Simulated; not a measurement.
The system is PbS (Galena).

```
Pb S
1.0
     0.00000    2.96575    2.96575
     2.96575    0.00000    2.96575
     2.96575    2.96575    0.00000
Pb S
1 1
Direct
  0.00000 0.00000 0.00000
  0.50000 0.50000 0.50000
```

* Program: an electronic-structure code
* Task: relaxation of cell and atoms
* Functional: RPBE
* Dispersion: D3(BJ)
* Potentials or basis: built-in PAW
* Cutoff: 420 eV (not typed: the program's choice for these potentials)
* k mesh: 8 × 8 × 8
* Occupations: fermi-dirac, width 0.05 eV
* Spin: no spin polarisation

At the start: volume 26.09 Å³/atom.

Question: How do energy, volume and symmetry change on relaxing?

Answer: It ends after 6 steps and the volume is 21.74 Å³/atom (-16.7 %); space group Fm-3m (No. 225, to 0.05 Å).

Step by step:
```tsv
step	energy change (eV)	largest force (eV/Å)	volume (Å³)
1	0.0000	0.0000	52.17
2	-0.3255	0.0000	44.91
3	-0.3360	0.0000	42.93
4	-0.3378	0.0000	43.50
5	-0.3378	0.0000	43.47
6	-0.3370	0.0000	43.47
```

Final structure:
```
CELL_PARAMETERS angstrom
0.00000 2.79081 2.79081
2.79081 0.00000 2.79081
2.79081 2.79081 0.00000
ATOMIC_POSITIONS crystal
Pb 0.00000 0.00000 0.00000
S 0.50000 0.50000 0.50000
```

Caveat: the volume moved by over 15 %; the plane-wave basis is chosen anew once the cell has moved, so the energies of steps on either side of that aren't comparable; the volume moved by -17 % from the deposited cell, more than functionals usually miss; the PAW data sets come from PBE, with cores solved anew for the run's functional, which leaves a small shift of forces and pressure.

The RPBE+D3(BJ) cell relaxation behind this (2 atoms in its input) took 4.1 s on 2 threads of Arm Neoverse V1, with a peak memory of 0.32 GiB. Command: `dft run input.yaml --threads 2 --pin off --max-ram 5120MiB --backend cpu --events-out ev --progress --plain --runs-dir out`. The host was shared with other jobs. The program was a development build.
